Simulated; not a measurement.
Runs of the program on LaS. The structure is cubic, space group Fm-3m (No. 225). Conventional cell: a = 5.854 Å, b = 5.854 Å, c = 5.854 Å, α = 90.00°, β = 90.00°, γ = 90.00°. Around La (site symmetry m-3m) lie 6 S at 2.93 Å. Around S (site symmetry m-3m) lie 6 La at 2.93 Å.

```csv
task,level,potentials or basis,spin,cell,k mesh,cutoff (eV),smearing,points for each segment of the path,other keys,mesh quality,gap on the mesh (eV),pressure (GPa),relaxed volume (Å³/atom)
electron localisation function,LDA,built-in PAW,"SOC, no magnetisation",as given,8 × 8 × 8,420,methfessel-paxton 0.1 eV,-,-,not flagged,none,-3.8,-
relaxation of cell and atoms,r2SCAN+rVV10,built-in PAW,off,relaxed from: volume scaled by 0.88,8 × 8 × 8,500,methfessel-paxton 0.1 eV,-,-,not flagged,-,0.0,25.25
relaxation of cell and atoms,HSE03,built-in PAW,off,relaxed,4 × 4 × 4,420,fermi-dirac 0.05 eV,-,-,coarse,none,0.0,(a)
density of states,BHLYP+D4,built-in PAW,"SOC, no magnetisation",as given,5 × 5 × 5,420,fermi-dirac 0.05 eV,-,-,coarse,none,-0.6,-
band structure,HSE03,built-in PAW,off,as given,4 × 4 × 4,420,fermi-dirac 0.05 eV,4,-,coarse,none,0.4,-
density of states,r2SCAN+D3(BJ)-ATM,SPMS NC,off,as given,8 × 8 × 8,800,methfessel-paxton 0.1 eV,-,scf.mixing.preconditioner = ldos; basis.ecutwfc = 58.8 Ry,not flagged,none,-0.2,-
electron localisation function,B3LYP5,JTH PAW,off,as given,5 × 5 × 5,840,fermi-dirac 0.025 eV,-,-,coarse,none,(b),-
```

Question: Estimate the missing entries.

Answer: (a) 25.19; (b) 4.5.

Caveats: some runs use coarse meshes; the magnetic or orbital state may not be the lowest (some runs); the PAW data sets come from PBE, with cores solved anew for the run's functional, which leaves a small shift of forces and pressure (some runs); the thresholds are loose for stress (some runs); the plane-wave basis is chosen anew once the cell has moved, so the energies of steps on either side of that aren't comparable (some runs); pairwise dispersion overbinds metals, which lowers pressure and volume (some runs); spin-orbit coupling is left out, which moves the levels of the heavy elements (some runs); the meta-GGA runs on potentials made for a GGA (some runs).

A k mesh can miss the band edges, and rows without SOC leave out spin-orbit coupling on La.

A gap of «none» marks a metal or a gap under the smearing width.

Run times: 7 timed runs behind this (inputs of 2 atoms) needed 9.2 s to 4.6 min of wall time each (median 50 s), on 1 to 2 threads of Arm Neoverse V2 or Intel Xeon Platinum 8259CL (Skylake/Cascade Lake). Of these: HSE03 cell relaxation, 50 s on 2 threads; HSE03 band structure, 2 min on 2 threads. Launch command of the longest: `dft run input.yaml --threads 1 --pin off --max-ram 2560MiB --backend cpu --events-out ev --progress --plain --runs-dir out`. The times give a sense of scale, and aren't a controlled comparison. The hosts were shared, so the times are rough. The program was a development build.
